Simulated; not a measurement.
# CuO (Tenorite) (C2/c): notebook

Runs on CuO (Tenorite). Level: r2SCAN+U. Tasks: relaxation of cell and atoms.

Everything below comes from runs of the program. Logs are shortened: lines on timing, memory, paths and dates and some standing lists are left out, and cuts for length are marked.

## (1) Starting point

The structure is monoclinic, space group C2/c (No. 15). The conventional cell has a = 4.684 Å, b = 3.423 Å, c = 5.129 Å, α = 90.00°, β = 99.54°, γ = 90.00°. Cu (site symmetry -1) has 4 O at 1.95 to 1.96 Å as nearest neighbours. Around O (site symmetry 2) lie 4 Cu at 1.95 to 1.96 Å.

## (2) Relaxation of cell and atoms, r2SCAN+U

input.yaml reads:

```yaml
crystal:
  lattice:
    - [2.34185, -1.7113, 0.0]
    - [2.34185, 1.7113, 0.0]
    - [-0.8500274268, 0.0, 5.0578693947]
  atoms:
    - { symbol: Cu, position: [0.5, 0.0, 0.5] }
    - { symbol: Cu, position: [0.0, 0.5, 0.0] }
    - { symbol: O, position: [0.4184, 0.5816, 0.75] }
    - { symbol: O, position: [0.5816, 0.4184, 0.25] }
hamiltonian:
  xc: r2scan
  pseudopotentials: { kind: paw }
  hubbard: { sites: [{ species: Cu, l: d, u_eff: 4.0 }] }
kpoints:
  mp_grid: { grid: [10, 10, 5] }
scf:
  occupations: { method: fermi_dirac, width: 0.05 }
output:
  forces: true
  stress: true
  eigenvalues: true
relax:
  f_tol: 0.01
  max_steps: 40
  cell: { stress_tol: 0.05 }
```

Potentials or basis: built-in PAW.

Started as:

```
dft run input.yaml --threads 2 --pin off --max-ram 5632MiB --backend cpu --events-out ev --progress --plain --runs-dir out
```

Log:

```text
Warning: RAYON_NUM_THREADS=2 ignored (pool sized by the plan → 2); use --threads N
Cu: projections on atomic orbitals take those of the free atom [Ne] 3s2 3p6 3d10 4s1, of charge +0.00 (hamiltonian.pseudopotentials.projection_atoms); the dataset's partial waves leave at most 2.0e-6 of an orbital's norm unspanned inside its sphere
O: projections on atomic orbitals take those of the free atom [He] 2s2 2p4, of charge +0.00 (hamiltonian.pseudopotentials.projection_atoms); the dataset's partial waves leave at most 1.9e-8 of an orbital's norm unspanned inside its sphere
Engine: dft, aarch64-unknown-linux-gnu
Pseudopotentials: kind: paw
Pseudopotential: Cu, paw, valence charge 19, recommended cutoff 500 eV (meta_gga), Cu.paw
Pseudopotential: O, paw, valence charge 6, recommended cutoff 500 eV (meta_gga), O.paw
Functional definition: r2SCAN
  parameter k0 = 0.174
  parameter k1 = 0.065
  parameter a1 = 4.9479
  exchange = r2scan_x(k0 = k0, k1 = k1, a1 = a1)
  correlation = r2scan_c
Crystal: 4 atoms, lattice volume = 40.540 Å³
Basis set: ecut = 500 eV, 1031 PW (Γ), exchange–correlation on 96×96×160 points (64 copies of the dense FFT grid, shifted against one another)
Bands: 30, of which v1, the nominal top of the filled ones, is band 25 counted from 1 (24 counted from 0)
Symmetry: 4 space group operations
Space group: C2/c (ITA 15), of the structure as read, at distance tolerance 3.4e-5 Å
k-points: 141 of 500
Non-local potential: Cu, projectors of the file, l = 0: 3, l = 1: 2, l = 2: 3, l = 3: 1
Non-local potential: O, projectors of the file, l = 0: 2, l = 1: 2, l = 2: 1
PAW form: soft (Blöchl's): semilocal exchange-correlation on the pseudo side does not see the compensation charge
PAW frozen core: Cu, regenerated for the run's functional (the file was generated under x = pbe(κ = 0.804, μ = 0.2195149727645171), c = pbe(β = 0.06672455060314922))
PAW frozen core: O, regenerated for the run's functional (the file was generated under x = pbe(κ = 0.804, μ = 0.2195149727645171), c = pbe(β = 0.06672455060314922))
PAW one-centre angular grid: Cu, 590 points (default); XC on 160 Gauss nodes
PAW one-centre angular grid: O, 302 points (default); XC on 160 Gauss nodes
Initial density: superposition of atomic densities (chi_scale 0.1, normalization cell, long waves of neutral atoms under a Hubbard term (reshape's long-wave potential 0.00 eV rms, cloud 1.98 Å wide))
Initial wavefunctions: pseudopotential atomic-orbital guess
Functional: x = r2scan, c = r2scan; τ floored in thin density (d = 2e-4 eV/Å³)
SCF iter   1: F=—  HF=-14395.001544 eV  |F-HF|=—  |Δ(HF+E_count)|=         —  Δρ=8.90e-2  dr2=1.96e0  dr2_τ=1.48e-2  ethr=3.10e-3  ⟨swp⟩=4.9  Hψ=14327  notcnv=0
preconditioner: auto → Kerker (q_TF=auto, 2.825 Å⁻¹)  [metal: Δε(μ)=0.011 eV  Ē_g=13.161 eV  σ=0.050 eV  W_gap=0.05  n_scr=20 (ndim 8)  ℏωp=34.0 eV  f_vac=0.000  D(μ)=1.87/eV (n_scr^D=20)]
SCF iter   2: F=—  HF=-14395.188358 eV  |F-HF|=—  |Δ(HF+E_count)|=   1.87e-1  Δρ=6.43e-2  dr2=7.57e-1  dr2_τ=6.42e-2  ethr=3.10e-3  ⟨swp⟩=2.7  Hψ=8880  notcnv=0
SCF iter   3: F=—  HF=-14395.190211 eV  |F-HF|=—  |Δ(HF+E_count)|=   1.85e-3  Δρ=2.59e-2  dr2=8.23e-2  dr2_τ=6.14e-3  ethr=1.51e-3  ⟨swp⟩=2.0  Hψ=7803  notcnv=0
SCF iter   4: F=—  HF=-14395.370468 eV  |F-HF|=—  |Δ(HF+E_count)|=   1.80e-1  Δρ=1.87e-2  dr2=6.33e-2  dr2_τ=2.37e-3  ethr=1.65e-4  ⟨swp⟩=2.0  Hψ=7332  notcnv=0
SCF iter   5: F=—  HF=-14395.390963 eV  |F-HF|=—  |Δ(HF+E_count)|=   2.05e-2  Δρ=2.33e-3  dr2=2.11e-3  dr2_τ=4.52e-4  ethr=1.27e-4  ⟨swp⟩=2.0  Hψ=7315  notcnv=0
SCF iter   6: F=—  HF=-14395.391500 eV  |F-HF|=—  |Δ(HF+E_count)|=   5.37e-4  Δρ=1.47e-3  dr2=3.52e-4  dr2_τ=3.82e-5  ethr=4.22e-6  ⟨swp⟩=2.0  Hψ=7056  notcnv=0
SCF iter   7: F=—  HF=-14395.391831 eV  |F-HF|=—  |Δ(HF+E_count)|=   3.31e-4  Δρ=4.68e-4  dr2=4.23e-5  dr2_τ=3.61e-6  ethr=7.03e-7  ⟨swp⟩=2.0  Hψ=7765  notcnv=0
SCF iter   8: F=—  HF=-14395.391853 eV  |F-HF|=—  |Δ(HF+E_count)|=   2.21e-5  Δρ=8.35e-5  dr2=2.85e-6  dr2_τ=1.48e-7  ethr=8.46e-8  ⟨swp⟩=2.0  Hψ=6296  notcnv=0
SCF iter   9: F=—  HF=-14395.391854 eV  |F-HF|=—  |Δ(HF+E_count)|=   7.98e-7  Δρ=2.10e-5  dr2=1.45e-7  dr2_τ=8.66e-9  ethr=5.69e-9  ⟨swp⟩=2.0  Hψ=6546  notcnv=0
SCF iter  10: F=-14395.391854 eV  HF=-14395.391854 eV  |F-HF|=3.97e-10  |Δ(HF+E_count)|=   2.55e-8  Δρ=4.07e-6  dr2=5.95e-9  dr2_τ=1.51e-10  ethr=2.00e-10  ⟨swp⟩=4.0  Hψ=13629  notcnv=0
SCF 1 converged in 10 iterations: F = -14395.391854 eV  dr2 = 5.95e-9
relax step   1: F+E_penalty+E_count = -14395.39185391 eV  Δ(F+E_penalty+E_count) = +0.000e0 eV  max|allowed force component| = 1.877e-1 eV/Å  Δτ_max = 0.0000 Å  P = +0.353 GPa  Ω = 40.540 Å³  (10 SCF iters, dr2 threshold 1.00e-7 eV, accepted)
Crystal: 4 atoms, lattice volume = 40.855 Å³
Basis set: ecut = 500 eV, 1047 PW (Γ), exchange–correlation on 96×96×160 points (64 copies of the dense FFT grid, shifted against one another)
Initial density: handed on by an earlier stage of this run
Initial wavefunctions: those handed on with the density
iter 1 solved again at ethr=1.19e-6 eV; its pass at ethr=3.10e-3 eV (dr2=5.93e-4 eV) is discarded
[... 205 lines left out ...]
SCF iter   3: F=—  HF=-14395.446122 eV  |F-HF|=—  |Δ(HF+E_count)|=   5.77e-7  Δρ=1.26e-4  dr2=2.81e-6  dr2_τ=1.54e-7  ethr=5.25e-9  ⟨swp⟩=2.0  Hψ=7773  notcnv=0
SCF iter   4: F=—  HF=-14395.446121 eV  |F-HF|=—  |Δ(HF+E_count)|=   1.07e-6  Δρ=2.75e-5  dr2=7.27e-8  dr2_τ=5.46e-8  ethr=5.25e-9  ⟨swp⟩=2.0  Hψ=6618  notcnv=0
SCF iter   5: F=—  HF=-14395.446121 eV  |F-HF|=—  |Δ(HF+E_count)|=   2.22e-7  Δρ=1.15e-5  dr2=1.33e-8  dr2_τ=4.45e-9  ethr=1.45e-10  ⟨swp⟩=2.0  Hψ=6454  notcnv=0
SCF iter   6: F=—  HF=-14395.446121 eV  |F-HF|=—  |Δ(HF+E_count)|=   1.03e-8  Δρ=3.86e-6  dr2=1.27e-9  dr2_τ=5.20e-10  ethr=2.66e-11  ⟨swp⟩=2.5  Hψ=6665  notcnv=0
SCF iter   7: F=—  HF=-14395.446121 eV  |F-HF|=—  |Δ(HF+E_count)|=   1.11e-9  Δρ=1.08e-6  dr2=1.36e-10  dr2_τ=1.99e-11  ethr=2.53e-12  ⟨swp⟩=2.1  Hψ=6423  notcnv=0
SCF iter   8: F=-14395.446121 eV  HF=-14395.446121 eV  |F-HF|=9.09e-12  |Δ(HF+E_count)|=  1.64e-11  Δρ=3.01e-7  dr2=1.13e-11  dr2_τ=2.86e-12  ethr=1.00e-12  ⟨swp⟩=4.0  Hψ=14092  notcnv=0
SCF 16 converged in 8 iterations: F = -14395.446121 eV  dr2 = 1.13e-11
relax step  16: F+E_penalty+E_count = -14395.44612091 eV  Δ(F+E_penalty+E_count) = -5.148e-4 eV  max|allowed force component| = 5.450e-5 eV/Å  Δτ_max = 0.0000 Å  P = +0.005 GPa  Ω = 43.402 Å³  stress off target by 2.93e-2 GPa  SCF on the basis re-selected at this cell (its energy is not comparable with the rows above)  (8 SCF iters)
basis re-selected at this cell: Δ(F+E_penalty+E_count) = -5.148e-4 eV, ΔP = +0.007 GPa vs the last step (what re-selecting the basis moved, of the pressure what is left beyond the Pulay correction that the steps carried, after the strain that the cell walked since its last selection, with what the two solves' SCF thresholds leave and, on support functions, any second-order correction that the steps lacked; it is no measure of the basis error at this ecutwfc). This SCF's stress stands 2.93e-2 GPa from its target on what of the cell is left free (relax.cell.stress_tol is 5.00e-2 GPa) and its largest allowed force component is 5.45e-5 eV/Å (relax.f_tol is 1.00e-2 eV/Å): within both
SCF converged after 8 iterations
Free energy (F): -14395.446121 eV
Harris-Foulkes:  -14395.446121 eV  (|F-HF|=9.09e-12)
Internal energy: -14395.425837 eV  (E = F + TS)
E sigma→0 (E₀):  -14395.435979 eV
Entropy (-TS):   -0.020284 eV (-5.071 meV/atom)
Fermi energy:    10.606357 eV
--- Per-component energies (eV) ---
  E_band       = -998.928620
  E_kinetic    = 944.779085
  E_local      = -10117.270444  (includes V_loc(G=0)·N_el)
  E_nonlocal   = 893.380954
  E_hartree    = 4398.904070
  E_xc         = -310.873849
  E_vxc        = -454.621065  (∫ρ·V_xc dr)
  E_hubbard    = 1.727460  (on-site DFT+U / exact-exchange correction)
  E_vhub       = -34.424737  (the Hubbard potential's part of the band-sum identity)
  E_paw        = -3677.977228  (= ΣΔE_a)
  E_vpaw       = -1059.055164  (= ΣTr[D̂ρ^β])
  E_aug_tail   = 0.002445  (compensation charges beyond the density's cutoff)
  E_vtau       = 30.472184  (kinetic-family band-sum trace: ∫τ·v_τ [+ j·A + Jᵃ·Aᵃ] dr)
  E_ewald      = -6527.432232
  E_core_change = -0.666098  (= ΣΔE_core)
  E_smearing   = -0.020284  (= −TS)
  E_closure    = 0.000000  (closes the sum)
  Σ components = -14395.446121   (vs F -14395.446121, Δ=0.00e0)
--- Forces (eV/Å), atoms counted from 1 ---
  atom   1  Cu     0.00000000    -0.00000000    -0.00000000
  atom   2  Cu    -0.00000000     0.00000000     0.00000000
  atom   3  O      0.00000000    -0.00005450    -0.00000000
  atom   4  O     -0.00000000     0.00005450     0.00000000
  max |Σ_I F_I| component: 2.02e-28 eV/Å
--- Stress (GPa, compression-positive) ---
       -0.028859      -0.000000       0.004695
       -0.000000       0.025584      -0.000000
        0.004698      -0.000000       0.018677
  P = ⅓ Tr σ = 0.0051 GPa (0.051 kbar)
--- Band table (eV; the first three rows and the last of 141) ---
  k-point 0: bands = ["-105.2218", "-105.2212", "-61.1574", "-61.1573", "-61.1453", "-61.1389", "-60.8609", "-60.8608", "-10.2756", "-8.9444", "2.0055", "4.6729", "4.6953", "5.6870", "5.9515", "6.1946", "6.8298", "6.9222", "6.9449", "6.9585", "7.1741", "7.1786", "7.7100", "8.0866", "11.3078", "11.3407", "12.5852", "17.5781", "18.7861", "25.0276"]
  k-point 1: bands = ["-105.2217", "-105.2212", "-61.1574", "-61.1573", "-61.1447", "-61.1395", "-60.8609", "-60.8609", "-10.1674", "-9.0959", "2.3773", "4.7259", "4.7453", "5.5248", "5.9751", "6.0709", "6.4031", "6.4061", "6.8385", "6.9134", "7.6338", "7.7588", "7.7977", "7.8105", "11.1434", "11.1727", "13.1085", "16.5631", "20.1225", "25.1490"]
  k-point 2: bands = ["-105.2214", "-105.2212", "-61.1574", "-61.1574", "-61.1431", "-61.1411", "-60.8609", "-60.8609", "-9.8688", "-9.4628", "3.3653", "4.6209", "4.8376", "4.8464", "5.9823", "5.9824", "6.0209", "6.0291", "6.8616", "6.8902", "7.4507", "7.4809", "8.3763", "8.3847", "10.8332", "10.8471", "14.1717", "15.3335", "22.1999", "24.3843"]
  k-point 140: bands = ["-105.2199", "-105.2199", "-61.1705", "-61.1696", "-61.1397", "-61.1396", "-60.8712", "-60.8707", "-8.9791", "-8.8744", "3.8987", "3.9314", "4.6065", "4.6357", "4.9246", "4.9569", "6.1255", "6.3919", "6.8795", "6.8804", "7.7935", "7.8010", "8.3683", "8.3804", "9.6849", "10.6049", "14.7091", "16.0604", "22.1998", "22.3725"]
Occupation matrices written to <dir>
--- Relaxed structure (14 steps of the walk, 13 accepted, 2 SCFs on fresh bases) ---
  F+E_penalty+E_count = -14395.44612091 eV   max|allowed force component| = 5.450e-5 eV/Å   (the final SCF, on the basis selected at the relaxed cell)
  cell:  # Å, volume = 43.4024 Å³
    - [2.0601037615552413, -2.042061600523645, 0.15593405669395674]
    - [2.0601037615552413, 2.042061600523645, 0.15593405669395674]
    - [-0.41097875885817803, 1.54436554523659e-17, 5.127421435640515]
  atoms:
    - { symbol: Cu, position: [0.5, 1.3877787807814457e-17, 0.5] }
    - { symbol: Cu, position: [2.1467203015212988e-17, 0.49999999999999994, -1.734723475976807e-18] }
    - { symbol: O, position: [0.4986671257025249, 0.5013328742974751, 0.7500000000000001] }
    - { symbol: O, position: [0.5013328742974751, 0.4986671257025249, 0.24999999999999997] }
```

Wall time 3.6 min (2 threads of Arm Neoverse V2, shared host); peak memory 0.69 GiB.

Results:

```yaml
Free_energy: -14395.4461 eV
Relaxed_volume: 10.85 Å³/atom
Relaxed_cell: a = 2.905 Å, b = 2.905 Å, c = 5.144 Å, α = 90.18°, β = 90.18°, γ = 89.33°
Space_group_after_relaxing_to_0.05_Å: Cccm (No. 66)
Energy_gained_by_relaxing: 13.6 meV/atom
Ionic_steps: 15
Pressure_after_relaxing: 0.0 GPa
Band_gap_on_the_k_mesh: none (metal or under the smearing width)
```

Step by step:
```csv
step,energy change (eV),largest force (eV/Å),volume (Å³)
1,0.0000,0.1877,40.54
2,-0.0076,0.1610,40.86
3,-0.0212,0.1266,41.32
4,-0.0315,0.0511,42.52
5,-0.0397,0.0278,42.79
6,-0.0433,0.0021,42.96
7,-0.0436,0.0013,43.02
8,-0.0437,0.0008,43.06
9,-0.0437,0.0008,43.11
10,-0.0507,0.0006,43.11
11,-0.0516,0.0180,43.61
12,-0.0536,0.0005,43.38
13,-0.0537,0.0001,43.39
14,-0.0538,0.0000,43.40
15,-0.0543,0.0001,43.40
```

Final structure:
```yaml
crystal:
  lattice:
    - [2.06010, -2.04206, 0.15593]
    - [2.06010, 2.04206, 0.15593]
    - [-0.41098, 0.00000, 5.12742]
  atoms:
    - { symbol: Cu, position: [0.50000, 0.00000, 0.50000] }
    - { symbol: Cu, position: [0.00000, 0.50000, 0.00000] }
    - { symbol: O, position: [0.49867, 0.50133, 0.75000] }
    - { symbol: O, position: [0.50133, 0.49867, 0.25000] }
```

Eigenvalues of the final occupation matrices:
| site | spin | trace | eigenvalues |
| --- | --- | --- | --- |
| site 1 | 1 | 4.73 | 0.78 0.97 0.99 0.99 1.00 |
| site 2 | 1 | 4.73 | 0.78 0.97 0.99 0.99 1.00 |

Caveat: the plane-wave basis is chosen anew once the cell has moved, so the energies of steps on either side of that aren't comparable; the run has no spin polarisation; U without spin polarisation on a metal has little footing; the PAW data sets come from PBE, with cores solved anew for the run's functional, which leaves a small shift of forces and pressure.

## (3) Relaxation of cell and atoms, r2SCAN+U

Changes to input.yaml since step 2:

```diff
@@ -13,3 +13,3 @@
   pseudopotentials: { kind: paw }
-  hubbard: { sites: [{ species: Cu, l: d, u_eff: 4.0 }] }
+  hubbard: { sites: [{ species: Cu, l: d, u_eff: 5.0 }] }
 kpoints:
@@ -22,2 +22,6 @@
   eigenvalues: true
+  write_density: true
+  write_potential: true
+  elf: true
+  volumetric_format: npy
 relax:
```

Potentials or basis: built-in PAW.

Started as:

```
dft run input.yaml --threads 2 --pin off --max-ram 5632MiB --backend cpu --events-out ev --progress --plain --runs-dir out
```

Log:

```text
Warning: RAYON_NUM_THREADS=2 ignored (pool sized by the plan → 2); use --threads N
Cu: projections on atomic orbitals take those of the free atom [Ne] 3s2 3p6 3d10 4s1, of charge +0.00 (hamiltonian.pseudopotentials.projection_atoms); the dataset's partial waves leave at most 2.0e-6 of an orbital's norm unspanned inside its sphere
O: projections on atomic orbitals take those of the free atom [He] 2s2 2p4, of charge +0.00 (hamiltonian.pseudopotentials.projection_atoms); the dataset's partial waves leave at most 1.9e-8 of an orbital's norm unspanned inside its sphere
[... 3 set-up lines as earlier in the session ...]
[... 294 lines left out ...]
  k-point 2: bands = ["-105.1567", "-105.1565", "-61.0914", "-61.0914", "-61.0806", "-61.0787", "-60.8055", "-60.8055", "-9.9429", "-9.5369", "3.1522", "4.3319", "4.6496", "4.6630", "5.5762", "5.5995", "5.6746", "5.6811", "6.4113", "6.4399", "7.2019", "7.2263", "8.1809", "8.1925", "10.6609", "10.6813", "14.0726", "15.2419", "22.1201", "24.3093"]
  k-point 140: bands = ["-105.1553", "-105.1552", "-61.1045", "-61.1035", "-61.0773", "-61.0772", "-60.8158", "-60.8153", "-9.0652", "-8.9710", "3.6529", "3.6934", "4.3773", "4.4100", "4.8068", "4.8139", "5.6690", "5.9376", "6.4480", "6.4496", "7.5248", "7.5426", "8.0598", "8.0824", "9.4786", "10.4220", "14.6739", "16.0236", "22.0718", "22.3170"]
Occupation matrices written to <dir>
--- Relaxed structure (15 steps of the walk, 14 accepted, 2 SCFs on fresh bases) ---
  F+E_penalty+E_count = -14395.02138529 eV   max|allowed force component| = 6.826e-4 eV/Å   (the final SCF, on the basis selected at the relaxed cell)
  cell:  # Å, volume = 43.5373 Å³
    - [2.0691569389588897, -2.038594113746001, 0.14204024208995777]
    - [2.0691569389588897, 2.038594113746001, 0.14204024208995777]
    - [-0.44427232964793373, 1.6058971152120465e-17, 5.130192571196643]
  atoms:
    - { symbol: Cu, position: [0.5, 6.938893903907228e-18, 0.5000000000000001] }
    - { symbol: Cu, position: [-1.0625181290357943e-17, 0.5, 0.0] }
    - { symbol: O, position: [0.4945344108467782, 0.5054655891532217, 0.7500000000000001] }
    - { symbol: O, position: [0.5054655891532217, 0.4945344108467782, 0.25000000000000006] }
```

It took 3.7 min on 2 threads of Arm Neoverse V2, shared host; peak memory 0.69 GiB.

What came out:

| Quantity | Value |
| --- | --- |
| Free energy | -14395.0214 eV |
| Relaxed volume | 10.88 Å³/atom |
| Relaxed cell | a = 2.908 Å, b = 2.908 Å, c = 5.149 Å, α = 90.73°, β = 90.73°, γ = 89.01° |
| Space group after relaxing (to 0.05 Å) | C2/c (No. 15) |
| Energy gained by relaxing | 11.0 meV/atom |
| Ionic steps | 16 |
| Pressure after relaxing | 0.0 GPa |
| Band gap on the k mesh | none (metal or under the smearing width) |

The path:
```
step  energy change (eV)  largest force (eV/Å)  volume (Å³)
   1              0.0000                0.1637        40.54
   2             -0.0068                0.1427        40.90
   3             -0.0204                0.0610        41.69
   4             -0.0257                0.0142        42.42
   5             -0.0321                0.0076        42.67
   6             -0.0341                0.0010        42.93
   7             -0.0344                0.0012        43.05
   8             -0.0344                0.0014        43.12
   9             -0.0344                0.0007        43.11
  10             -0.0404                0.0009        43.11
  11             -0.0417                0.0026        43.29
  12             -0.0428                0.0394        43.48
  13             -0.0431                0.0013        43.52
  14             -0.0431                0.0003        43.55
  15             -0.0431                0.0006        43.54
  16             -0.0438                0.0007        43.54
```

Final structure:
```
Cu O
1.0
     2.06916   -2.03859    0.14204
     2.06916    2.03859    0.14204
    -0.44427    0.00000    5.13019
Cu O
2 2
Direct
  0.50000 0.00000 0.50000
  0.00000 0.50000 0.00000
  0.49453 0.50547 0.75000
  0.50547 0.49453 0.25000
```

Eigenvalues of the final occupation matrices:
```
  site  spin  trace               eigenvalues
site 1     1   4.75  0.79 0.97 0.99 0.99 1.00
site 2     1   4.75  0.79 0.97 0.99 0.99 1.00
```

Caveat: the plane-wave basis is chosen anew once the cell has moved, so the energies of steps on either side of that aren't comparable; the run has no spin polarisation; U without spin polarisation on a metal has little footing; the PAW data sets come from PBE, with cores solved anew for the run's functional, which leaves a small shift of forces and pressure. Zero-point motion and thermal expansion aren't in these numbers.

(Continued in part 2 of 2.)
